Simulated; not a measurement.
Space group I-4 (No. 82). a = 4.352 Å, b = 4.352 Å, c = 6.660 Å, α = 90.00°, β = 90.00°, γ = 90.00°
```
atom site symmetry x y z
   B    2c      -4..  0.0000  0.5000  0.2500
   P    2a      -4..  0.0000  0.0000  0.0000
   O    8g         1  0.1386  0.2586  0.1269
```

Equation of state of this BPO4 structure (not necessarily the ground state), with shape and atoms relaxed at each volume where symmetry leaves them free. Theory: DFT r2SCAN, scalar-relativistic, plane waves, PAW.

Settings: cutoff 500 eV, Γ-centred mesh 8×8×8 on the computed 6-atom cell, Gaussian smearing of 0.02 eV; no spin polarisation.

```csv
V (Å³/atom),E − E(largest V) (meV/atom),P (GPa),gap on mesh (eV)
9.251,16.22,9.40,8.78
9.566,0.60,6.52,8.64
9.882,-9.76,4.04,8.51
10.197,-15.55,1.88,8.39
10.512,-17.35,0.01,8.26
10.828,-15.62,-1.70,8.14
11.143,-10.77,-3.20,8.02
11.564,0.00,-4.96,7.81
```

Task: Fit a third-order Birch–Murnaghan equation to E(V).

Result: V0 = 10.51 Å³/atom, B0 = 60 GPa, B0' = 3.2.

The gaps are read on the mesh, which can miss the band edges, so they can be too wide.

Wall-clock times with 6 atoms in the input, where recorded: r2SCAN cell relaxation, 68 s; r2SCAN fixed-volume relaxation (7 runs), 95 s to 1.9 min each. They ran on 2 threads of Arm Neoverse V2. Each time covers all that its run computed. The hosts were shared, and the program was a development build.
